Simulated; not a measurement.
## Could TaAl$_{3}$ exist in this structure?

Plane-wave DFT with scalar-relativistic PAW potentials. The crystal relaxes under PBE to I4/mmm with a = 3.859 Å, c = 8.565 Å, 15.94 Å³/atom. No spin polarisation.

Space group I4/mmm (No. 139). a = 3.859 Å, b = 3.859 Å, c = 8.565 Å, α = 90.00°, β = 90.00°, γ = 90.00°
| atom | site | symmetry | x | y | z |
| --- | --- | --- | --- | --- | --- |
| Ta | 2b | 4/mmm | 0.5000 | 0.5000 | 0.0000 |
| Al | 2a | 4/mmm | 0.0000 | 0.0000 | 0.0000 |
| Al | 4d | -4m2 | 0.0000 | 0.5000 | 0.2500 |

Task: Test it against the elements, against displacements at the zone centre and against strain.

Result:
- Energy over the elements: -0.314 eV/atom (PBE, standard states in the same functional, gases uncorrected)
- Optical modes at Γ: all 9 real, 164 to 363 cm⁻¹ (LDA, no gap at this level, so no LO-TO term)
- Least eigenvalue of the elastic tensor: 113 GPa (LDA, smearing 0.15 eV on a cell relaxed with it; where the run has no gap this value hangs on mesh and smearing)

It passes all three tests. So it is a local minimum against everything tried and bound against the elements. Modes at other wave vectors, other structures and decomposition into other compounds weren't tested here. The modes and the tensor belong to cells relaxed at their own level (15.22 Å³/atom for the tensor), not to the cell shown; modes and shear constants soften as a cell grows, so the larger cell shown may fail a test that the smaller one passes.

Spin-orbit coupling is left out, which matters for the bands of heavy elements.

Cost: 7 timed runs behind this took 0.89 s to 8.2 min of wall time each (median 5.4 s), on 1 to 4 threads of Arm Neoverse V1 or Intel Xeon Platinum 8375C (Ice Lake), where recorded. Among them: PBE cell relaxation (4 atoms), 39 s on 2 threads; LDA phonon run, 7.8 min on one thread; LDA elastic-constant run (4 atoms), 8.2 min on one thread. The times give a sense of scale, and aren't a controlled comparison. Some hosts were shared with other jobs. The program was a development build.
